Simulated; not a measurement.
## Two runs on Sr2HN

Structure from Materials Project entry mp-690794 (possibly hypothetical), not relaxed further.

First run: DFT, PBEsol, all-electron PAW with datasets made for the crystal, scalar-relativistic.

Command: `dft run input.yaml --threads 1 --pin off --max-ram 4096MiB --backend cpu --events-out ev --progress --plain --runs-dir out` The run took 23 s on 1 thread of Arm Neoverse V2, on a shared host.

```yaml
crystal:
  lattice:
    - [1.9067488437, 1.1008619582, 6.302261]
    - [-1.9067488437, 1.1008619582, 6.302261]
    - [0.0, -2.2017239164, 6.302261]
  atoms:
    - { symbol: Sr, position: [0.76125588, 0.76125588, 0.76125588] }
    - { symbol: Sr, position: [0.23874412, 0.23874412, 0.23874412] }
    - { symbol: H, position: [0.0, 0.0, 0.0] }
    - { symbol: "N", position: [0.5, 0.5, 0.5] }
kpoints:
  mp_grid: { grid: [9, 9, 9] }
  band_path:
    path:
      - [0.0, 0.0, 0.0]
      - [0.5, 0.5, 0.5]
      - [0.8129918931, 0.1870081069, 0.5]
      - [0.5, -0.1870081069, 0.1870081069]
      - [0.5, 0.0, 0.0]
      - [0.0, 0.0, 0.0]
      - [0.3435040535, -0.3435040535, 0.0]
      - [0.6564959465, 0.0, 0.3435040535]
      - [0.5, 0.0, 0.5]
    npoints: 8
scf:
  occupations: { method: fermi_dirac, width: 0.01 }
hamiltonian:
  xc: pbesol
  pseudopotentials: { kind: all_electron, datasets: crystal }
output:
  forces: true
  stress: true
  eigenvalues: true
  efg: { contact_densities: true }
```

Result: converged; pressure -1.77 GPa; largest force 0.129 eV/Å; gap on the k mesh 1.84 eV (the mesh can miss the band edges); 11 SCF iterations.

The input is then changed:

```diff
@@ -10,5 +10,5 @@
     - { symbol: "N", position: [0.5, 0.5, 0.5] }
 kpoints:
-  mp_grid: { grid: [9, 9, 9] }
+  mp_grid: { grid: [7, 7, 7] }
   band_path:
     path:
@@ -24,5 +24,5 @@
     npoints: 8
 scf:
-  occupations: { method: fermi_dirac, width: 0.01 }
+  occupations: { method: tetrahedron_uncorrected }
 hamiltonian:
   xc: pbesol
```

Q: What does the second run give?

A: It converged; energy at zero smearing 0.0 meV/atom from the first run; pressure -1.77 GPa; largest force 0.129 eV/Å; gap on the k mesh 1.91 eV (the mesh can miss the band edges); 12 SCF iterations.
